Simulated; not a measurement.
# GaGeTe: the effect of functional

Crystal: GaGeTe.

```
CELL_PARAMETERS angstrom
2.03608 1.17553 12.00491
-2.03608 1.17553 12.00491
0.00000 -2.35107 12.00491
ATOMIC_POSITIONS crystal
Te 0.88637 0.88637 0.88637
Te 0.11363 0.11363 0.11363
Ge 0.67776 0.67776 0.67776
Ge 0.32224 0.32224 0.32224
Ga 0.74541 0.74541 0.74541
Ga 0.25459 0.25459 0.25459
```

The cell is a database's computed one.

Alike in all runs:

| Quantity | Value |
| --- | --- |
| Program | unnamed code |
| Task | band structure |
| Potentials or basis | all-electron LAPW, scalar-relativistic |
| Cutoff | 299 eV (chosen from the basis error) |
| Basis error allowed | 0.002 eV/atom |
| k mesh | 8 × 8 × 8 |
| Occupations | fermi-dirac, width 0.05 eV |
| Spin | no spin polarisation |

```tsv
functional	gap on the mesh (eV)	pressure (GPa)	largest force (eV/Å)
PBEsol	0.22	-0.6	0.03
LDA	0.11	-2.1	0.13
r2SCAN	?	?	?
```

What does the run with functional r2SCAN give?

gap on the mesh 0.60 eV; pressure -0.1 GPa; largest force 0.01 eV/Å.

Caveats: spin-orbit coupling is left out, which moves the levels of the heavy elements.

A k mesh can miss the band edges.

Wall time of the runs with 6 atoms in the input: LDA band structure, 21 s; PBEsol band structure, 21 s; r2SCAN band structure, 23 s. They ran on 4 threads of AMD EPYC 9R45 (Zen 5). The times give a sense of scale, and aren't a controlled comparison. The hosts were shared, so the times are rough. The program was a development build.
